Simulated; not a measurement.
The elements of this relaxed trial crystal are hidden behind letters.

```
lattice vectors (Å)
   5.6567    0.0000    0.0000
  -2.8284    4.8989    0.0000
   0.0000    0.0000    2.8747
fractional positions
X 0.5000 0.0000 0.5000
X 0.0000 0.5000 0.5000
X 0.5000 0.5000 0.5000
Z 0.0000 0.0000 0.5000
```

Computed with an electronic-structure code, DFT PBE, scalar-relativistic, plane waves, PAW. Cutoff 420 eV, Γ-centred 12×12×16 mesh (4-atom cell), Gaussian smearing of 0.10 eV, no spin polarisation.

| Item | Value |
| --- | --- |
| Space group | P6/mmm (No. 191) |
| Conventional cell | a = 5.657 Å, c = 2.875 Å |
| Volume per atom | 19.92 Å³ |
| Density | 5.47 g/cm³ |
| Formation energy | +0.29 eV/atom |
| Gap on the 12×12×16 mesh of the 4-atom cell | 0 eV (a metal) |

Energies are uncorrected and count from the elements' standard states at the same level.

Question: X is a d-block element of period 4 and Z is a p-block element of period 5. Which elements are they?

Answer: X = Ti, Z = Sn, so the formula is Ti3Sn. Density times volume gives a mean mass of 5.47 × 19.92/1.6605 = 65.6 u per atom, and this set has 65.6 u. Around Ti lie 2 Sn at 2.83 Å and 6 Ti at 2.83–2.87 Å; Sn has 6 Ti at 2.83 Å and 2 Sn at 2.87 Å. Other sets within the hints have nearly the same mass, so mass alone doesn't settle it; this one was computed.

A structure relaxed within its symmetry needn't be a true minimum. Another cell of Ti3Sn relaxed alike, in Cmcm (a Materials Project cell), lies 0.59 eV/atom lower, so this cell isn't the stable form at this level.

Wall time of the runs, where recorded: PBE single point (2 runs, 4 atoms), 3.1 to 15 s each; PBE cell relaxation (3 runs, 4 to 8 atoms), 22 s to 5.8 min each. They ran on one thread of Arm Neoverse V2. Launch command: `dft run input.yaml --threads 1 --pin off --max-ram 2560MiB --backend cpu --events-out ev --progress --plain --runs-dir out`. This isn't a like-for-like benchmark. The hosts were shared, and the program was a development build.
